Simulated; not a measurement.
Geometry optimisation: input, command and trajectory.

```yaml
crystal:
  lattice:
    - [6.3094134886, -3.6427415761, 6.9050500627]
    - [0.0, 7.2854831521, 6.9050500627]
    - [-6.3094134886, -3.6427415761, 6.9050500627]
  atoms:
    - { symbol: In, position: [0.6078240312, 0.277538507, 0.6077733753] }
    - { symbol: In, position: [0.2764415442, 0.6090074186, 0.6077839621] }
    - { symbol: In, position: [0.9398115976, 0.2842797138, 0.2833251686] }
    - { symbol: In, position: [0.283377092, 0.2845669724, 0.9398662634] }
    - { symbol: In, position: [0.607664713, 0.6088599897, 0.2765164092] }
    - { symbol: In, position: [0.9443852071, 0.9456956906, 0.6178091989] }
    - { symbol: In, position: [0.2831453716, 0.941015989, 0.2833167464] }
    - { symbol: In, position: [0.9446675514, 0.6184870033, 0.9448707484] }
    - { symbol: In, position: [0.6173122678, 0.9458693752, 0.9449082851] }
    - { symbol: In, position: [0.2201399959, 0.221345011, 0.5551677921] }
    - { symbol: In, position: [0.8917460599, 0.5577021095, 0.5567914941] }
    - { symbol: In, position: [0.5549736103, 0.2212760271, 0.2203900597] }
    - { symbol: In, position: [0.8742185578, 0.2388508139, 0.8741588848], spin: 0.1 }
    - { symbol: In, position: [0.2199565966, 0.5565181899, 0.2201747143] }
    - { symbol: In, position: [0.556603069, 0.8928287733, 0.5568910297] }
    - { symbol: In, position: [0.8730993017, 0.8789858335, 0.238027784], spin: 0.1 }
    - { symbol: In, position: [0.556641152, 0.55789887, 0.8917676232] }
    - { symbol: In, position: [0.234734141, 0.8798328921, 0.8748002022], spin: 0.1 }
    - { symbol: P, position: [0.727429714, 0.4116879079, 0.727614255] }
    - { symbol: P, position: [0.4105300351, 0.7285578193, 0.7275899525] }
    - { symbol: P, position: [0.0697029336, 0.4049676417, 0.4037605343] }
    - { symbol: P, position: [0.4037381352, 0.4051255565, 0.0698665629] }
    - { symbol: P, position: [0.7272205181, 0.7283718703, 0.4109901158] }
    - { symbol: P, position: [0.0732956662, 0.0748394177, 0.7404507562], spin: 0.1 }
    - { symbol: P, position: [0.4037258795, 0.0707816882, 0.4039722653] }
    - { symbol: P, position: [0.069883668, 0.7426069834, 0.0687135601], spin: 0.1 }
    - { symbol: P, position: [0.7383391958, 0.0702559386, 0.0703674513], spin: 0.1 }
    - { symbol: P, position: [0.3455885833, 0.3467989127, 0.6771731228] }
    - { symbol: P, position: [0.0146049188, 0.682280694, 0.6813106153] }
    - { symbol: P, position: [0.6771698753, 0.3467668595, 0.3456080023] }
    - { symbol: P, position: [0.0123730189, 0.3557223032, 0.0118236765], spin: 0.1 }
    - { symbol: P, position: [0.3455296993, 0.6784427902, 0.3456033093] }
    - { symbol: P, position: [0.6810204656, 0.01574268, 0.681387613] }
    - { symbol: P, position: [0.0115630763, 0.0116491146, 0.3537252447], spin: 0.1 }
    - { symbol: P, position: [0.6811131118, 0.6823266706, 0.0147296314] }
    - { symbol: P, position: [0.3549510805, 0.0139096712, 0.0136176464], spin: 0.1 }
    - { symbol: In, position: [0.0627739831, 0.0621021139, 0.0645434613], spin: 0.1 }
  host:
    lattice:
      - [4.2062756591, 0.0, 0.0]
      - [-2.1031378295, 3.6427415761, 0.0]
      - [0.0, 0.0, 6.9050500627]
    atoms:
      - { symbol: In, position: [0.6666666667, 0.3333333333, 0.5001684392] }
      - { symbol: In, position: [0.3333333333, 0.6666666667, 0.0001684392] }
      - { symbol: P, position: [0.6666666667, 0.3333333333, 0.8748325608] }
      - { symbol: P, position: [0.3333333333, 0.6666666667, 0.3748325608] }
total_charge: 2
basis:
  ecutwfc: 420
  xc_grid: 2
kpoints:
  mp_grid: { grid: [2, 2, 2], shift: [0.5, 0.5, 0.5] }
hamiltonian:
  xc: pbe
scf:
  occupations: { method: gaussian, width: 0.01 }
output:
  forces: true
  stress: false
  eigenvalues: true
  populations: true
  charged_corrections:
    defect_position: [0.05952381, 0.05952381, 0.05952381]
    epsilon: [[13.8952, 0.0, 0.0], [0.0, 13.8952, 0.0], [0.0, 0.0, 14.9082]]
  write_density: true
  write_potential: true
  elf: true
  volumetric_format: npy
magnetization:
  spin_polarized: true
relax:
  adjacent_minimum: "off"
  f_tol: 0.025
  max_steps: 45
```

```bash
dft run input.yaml --threads 4 --pin off --max-ram 10240MiB --backend cpu --events-out ev --progress --plain --runs-dir out
```

Method: DFT PBE, scalar-relativistic, plane waves, PAW.

The cell holds a point defect: In interstitial, charge +2.

Of 4 frames 4 are shown, positions in Å and forces in eV/Å; the SCF threshold varies from step to step.

```xyz
37
Lattice="6.3094 -3.6427 6.9051 0.0000 7.2855 6.9051 -6.3094 -3.6427 6.9051" Properties=species:S:1:pos:R:3:forces:R:3 pbc="T T T" step=1 free_energy_over_end_meV_per_atom=4.19
In    0.0003   -2.4061   10.3102   -0.0141    0.0479   -0.0321
In   -2.0906    1.2159   10.3108    0.0330   -0.0231   -0.0109
In    4.1420   -2.3845   10.4088   -0.1167    0.0842    0.1096
In   -4.1421   -2.3828   10.4115    0.1254    0.0789    0.1194
In    2.0894    1.2150   10.3095   -0.0200    0.0000   -0.0218
In    2.0605    1.1992   17.3171   -0.3412   -0.2139    0.2222
In   -0.0011    4.7923   10.4092   -0.0037   -0.2106    0.1538
In   -0.0013   -2.3771   17.3180   -0.0029    0.4459    0.0183
In   -2.0669    1.2004   17.3185    0.3725   -0.2405   -0.0743
In   -2.1138   -1.2116    6.8819    0.2987    0.1686    0.1905
In    2.1134   -1.2135   13.8532    0.0403   -0.0046   -0.0368
In    2.1110   -1.2123    6.8818   -0.1327    0.1011    0.0965
In    0.0004   -4.6287   13.7219   -0.0592   -0.1539    0.1061
In   -0.0014    2.4512    6.8819    0.0235   -0.0666    0.0958
In   -0.0018    2.4485   13.8538   -0.0205    0.0181   -0.0694
In    4.0069    2.3563   13.7418   -0.0309   -0.1842   -0.1900
In   -2.1145   -1.2116   13.8537   -0.0631   -0.0032   -0.0293
In   -4.0384    2.3683   13.7367    0.3162   -0.3186   -0.0511
P    -0.0012   -2.3010   12.8899    0.0095    0.1709   -0.0388
P    -2.0005    1.1620   12.8895   -0.0845    0.0760    0.0844
P    -2.1077    1.2257    6.0656   -0.0095   -0.0008   -0.0551
P     2.1065    1.2263    6.0677    0.0094    0.0041   -0.0420
P     1.9952    1.1603   12.8888   -0.0345   -0.0254    0.0172
P    -4.2094   -2.4190    6.1357   -0.2993   -0.0255   -0.4289
P    -0.0016   -2.4266    6.0659   -0.0168   -0.0024   -0.0471
P     0.0074    4.9054    6.0848   -0.1315    0.0608    0.0907
P     4.2145   -2.4341    6.0693    0.1894    0.0517    0.1662
P    -2.0921   -1.1991    9.4569   -0.0147   -0.0182    0.0250
P    -4.2065    2.4357    9.5165    0.0044   -0.0018    0.0406
P     2.0920   -1.1994    9.4568    0.0351   -0.0386    0.0026
P     0.0035    2.5035    2.6234   -0.0352   -0.6870   -0.3308
P    -0.0005    2.4252    9.4570   -0.0089    0.0338    0.0011
P    -0.0023   -4.8482    9.5162    0.0003    0.0085    0.0587
P    -2.1588   -1.2458    2.6028    0.4836    0.3551   -0.1131
P     4.2045    2.4363    9.5163    0.0041   -0.0031    0.0268
P     2.1536   -1.2413    2.6410   -0.5315    0.3659   -0.3600
In   -0.0112   -0.0113    1.3080    0.0261    0.1506    0.3062
37
Lattice="6.3094 -3.6427 6.9051 0.0000 7.2855 6.9051 -6.3094 -3.6427 6.9051" Properties=species:S:1:pos:R:3:forces:R:3 pbc="T T T" step=2 free_energy_over_end_meV_per_atom=1.23
In   -0.0028   -2.3951   10.3161    0.0225   -0.0541    0.0523
In   -2.0824    1.2088   10.3177   -0.0272    0.0229    0.0004
In    4.1082   -2.3512   10.4602    0.0666   -0.1188   -0.0563
In   -4.1152   -2.3607   10.4502   -0.0631   -0.0636   -0.0309
In    2.0851    1.2138   10.3104    0.0110   -0.0103    0.0210
In    2.0540    1.1935   17.2750    0.0473    0.0592   -0.0314
In    0.0068    4.7532   10.4557   -0.0406    0.1842   -0.0948
In   -0.0050   -2.3724   17.2975    0.0117   -0.0068    0.0809
In   -2.0688    1.1991   17.2891    0.0043    0.0372    0.0944
In   -2.1085   -1.2071    6.9115   -0.1514   -0.0775   -0.0895
In    2.1216   -1.2189   13.8557   -0.0132   -0.0283    0.0391
In    2.0993   -1.1974    6.9112    0.1283   -0.1057   -0.0627
In    0.0038   -4.6334   13.7156    0.0249   -0.0218   -0.1430
In    0.0019    2.4458    6.9188   -0.0279    0.1366   -0.0820
In   -0.0023    2.4541   13.8485    0.0342    0.0382    0.0892
In    3.9985    2.3271   13.6983    0.1758    0.1323    0.0730
In   -2.1257   -1.2158   13.8543    0.0475   -0.0386    0.0246
In   -4.0010    2.3215   13.6850   -0.2727    0.1735    0.0380
P    -0.0009   -2.2805   12.8924   -0.0132   -0.0304    0.0280
P    -1.9721    1.1447   12.8867    0.0017   -0.0226   -0.0101
P    -2.1003    1.2251    6.0949    0.0069    0.0090   -0.0033
P     2.1000    1.2296    6.0877   -0.0106   -0.0038   -0.0152
P     1.9713    1.1410   12.8819    0.0176    0.0446    0.0387
P    -4.2309   -2.4345    6.0408    0.0926    0.0243    0.1983
P    -0.0041   -2.4198    6.0922    0.0377   -0.0080   -0.0150
P    -0.0096    4.9013    6.0862    0.0512   -0.0834   -0.0689
P     4.2321   -2.4255    6.0828   -0.1297   -0.0119   -0.0819
P    -2.0859   -1.1956    9.4756   -0.0407   -0.0041   -0.0506
P    -4.1971    2.4225    9.5179    0.0005    0.0049   -0.0425
P     2.0826   -1.1949    9.4730    0.0039    0.0219   -0.0129
P    -0.0060    2.4096    2.5852    0.0364    0.2401    0.1250
P    -0.0015    2.4167    9.4776    0.0095    0.0160   -0.0154
P    -0.0072   -4.8333    9.5151    0.0059   -0.0108   -0.0740
P    -2.0784   -1.1786    2.5912   -0.1044   -0.1187    0.0101
P     4.1963    2.4319    9.5140   -0.0157    0.0029   -0.0129
P     2.0792   -1.1830    2.5696    0.1193   -0.1065    0.0819
In    0.0028    0.0320    1.3370   -0.0471   -0.2223   -0.0015
37
Lattice="6.3094 -3.6427 6.9051 0.0000 7.2855 6.9051 -6.3094 -3.6427 6.9051" Properties=species:S:1:pos:R:3:forces:R:3 pbc="T T T" step=3 free_energy_over_end_meV_per_atom=0.04
In   -0.0008   -2.3952   10.3211   -0.0016   -0.0043    0.0102
In   -2.0829    1.2123   10.3223   -0.0067    0.0018    0.0061
In    4.1146   -2.3671   10.4438    0.0045    0.0021    0.0027
In   -4.1179   -2.3667   10.4433    0.0016    0.0023    0.0009
In    2.0808    1.2121   10.3224    0.0076    0.0041    0.0071
In    2.0449    1.1923   17.2915   -0.0271   -0.0174    0.0299
In   -0.0018    4.7636   10.4422    0.0022    0.0037    0.0055
In   -0.0016   -2.3549   17.2952   -0.0002    0.0385    0.0226
In   -2.0496    1.1922   17.2926    0.0305   -0.0183    0.0261
In   -2.1143   -1.2097    6.8973   -0.0041   -0.0018   -0.0037
In    2.1182   -1.2149   13.8518    0.0013   -0.0032   -0.0105
In    2.1100   -1.2098    6.8973    0.0067   -0.0032   -0.0039
In   -0.0015   -4.6543   13.7010   -0.0007   -0.0490    0.0010
In   -0.0012    2.4521    6.8976   -0.0012    0.0068   -0.0013
In   -0.0021    2.4556   13.8487   -0.0008    0.0075   -0.0069
In    4.0354    2.3445   13.7004    0.0461    0.0218    0.0038
In   -2.1214   -1.2150   13.8508   -0.0019   -0.0037   -0.0079
In   -4.0401    2.3442   13.6999   -0.0410    0.0230    0.0014
P    -0.0016   -2.2943   12.8976    0.0015    0.0159    0.0030
P    -1.9978    1.1602   12.8982    0.0132   -0.0029    0.0013
P    -2.1041    1.2253    6.0819   -0.0018   -0.0028    0.0029
P     2.1011    1.2250    6.0815    0.0010   -0.0027    0.0022
P     1.9938    1.1604   12.8984   -0.0140   -0.0067    0.0013
P    -4.2288   -2.4296    6.0665    0.0190    0.0116   -0.0104
P    -0.0022   -2.4202    6.0804    0.0009    0.0017    0.0060
P    -0.0022    4.8946    6.0699   -0.0009   -0.0277   -0.0138
P     4.2252   -2.4298    6.0672   -0.0203    0.0150   -0.0101
P    -2.0887   -1.1954    9.4655   -0.0072   -0.0035   -0.0071
P    -4.1947    2.4306    9.5121    0.0076   -0.0084   -0.0069
P     2.0868   -1.1953    9.4656    0.0016   -0.0035   -0.0103
P    -0.0015    2.4422    2.5911   -0.0014   -0.0228   -0.0018
P    -0.0009    2.4214    9.4658   -0.0017    0.0011   -0.0104
P    -0.0022   -4.8324    9.5094   -0.0005    0.0122   -0.0057
P    -2.1083   -1.2057    2.5910    0.0172    0.0104   -0.0052
P     4.1920    2.4308    9.5112   -0.0087   -0.0075   -0.0044
P     2.1050   -1.2054    2.5900   -0.0202    0.0099   -0.0005
In   -0.0019    0.0098    1.4097   -0.0009    0.0000   -0.0131
37
Lattice="6.3094 -3.6427 6.9051 0.0000 7.2855 6.9051 -6.3094 -3.6427 6.9051" Properties=species:S:1:pos:R:3:forces:R:3 pbc="T T T" step=4 free_energy_over_end_meV_per_atom=0.00
In   -0.0017   -2.3941   10.3269    0.0000   -0.0014    0.0020
In   -2.0837    1.2122   10.3269   -0.0014    0.0006    0.0015
In    4.1141   -2.3662   10.4449    0.0057   -0.0032   -0.0054
In   -4.1176   -2.3662   10.4448   -0.0053   -0.0030   -0.0048
In    2.0804    1.2122   10.3270    0.0015    0.0005    0.0013
In    2.0403    1.1890   17.2912   -0.0024   -0.0012   -0.0011
In   -0.0017    4.7627   10.4451   -0.0001    0.0070   -0.0059
In   -0.0016   -2.3479   17.2912    0.0003    0.0037   -0.0011
In   -2.0437    1.1890   17.2912    0.0032   -0.0012   -0.0009
In   -2.1133   -1.2089    6.8991   -0.0004   -0.0003    0.0000
In    2.1178   -1.2138   13.8465    0.0012   -0.0006    0.0002
In    2.1098   -1.2090    6.8990    0.0008   -0.0004    0.0004
In   -0.0016   -4.6666   13.6976   -0.0002    0.0012    0.0003
In   -0.0018    2.4487    6.8990   -0.0001    0.0005    0.0002
In   -0.0017    2.4575   13.8464   -0.0001    0.0021    0.0013
In    4.0482    2.3484   13.6970   -0.0001    0.0000    0.0031
In   -2.1214   -1.2139   13.8464   -0.0011   -0.0006    0.0005
In   -4.0513    2.3482   13.6973    0.0000    0.0003    0.0020
P    -0.0018   -2.2997   12.9023    0.0002    0.0016   -0.0016
P    -2.0017    1.1646   12.9022    0.0019   -0.0010   -0.0015
P    -2.1044    1.2243    6.0821   -0.0017    0.0005    0.0026
P     2.1008    1.2242    6.0821    0.0020    0.0007    0.0023
P     1.9983    1.1647   12.9023   -0.0015   -0.0011   -0.0018
P    -4.2241   -2.4279    6.0627    0.0049    0.0035   -0.0036
P    -0.0018   -2.4179    6.0822    0.0001   -0.0024    0.0024
P    -0.0016    4.8863    6.0626   -0.0002   -0.0070   -0.0033
P     4.2208   -2.4278    6.0626   -0.0052    0.0039   -0.0034
P    -2.0892   -1.1951    9.4669   -0.0007   -0.0004   -0.0033
P    -4.1921    2.4295    9.5072   -0.0018    0.0009    0.0023
P     2.0858   -1.1951    9.4669    0.0008   -0.0003   -0.0034
P    -0.0017    2.4415    2.5903   -0.0002    0.0025    0.0047
P    -0.0017    2.4206    9.4669    0.0000    0.0011   -0.0032
P    -0.0017   -4.8286    9.5073   -0.0002   -0.0022    0.0013
P    -2.1072   -1.2055    2.5901   -0.0028   -0.0020    0.0043
P     4.1889    2.4294    9.5072    0.0012    0.0008    0.0021
P     2.1039   -1.2055    2.5902    0.0024   -0.0022    0.0047
In   -0.0015    0.0100    1.4209   -0.0008   -0.0010    0.0043
```

It took 8.7 min on 4 threads of Arm Neoverse V1, with other jobs on the host, peak memory 3.9 GiB.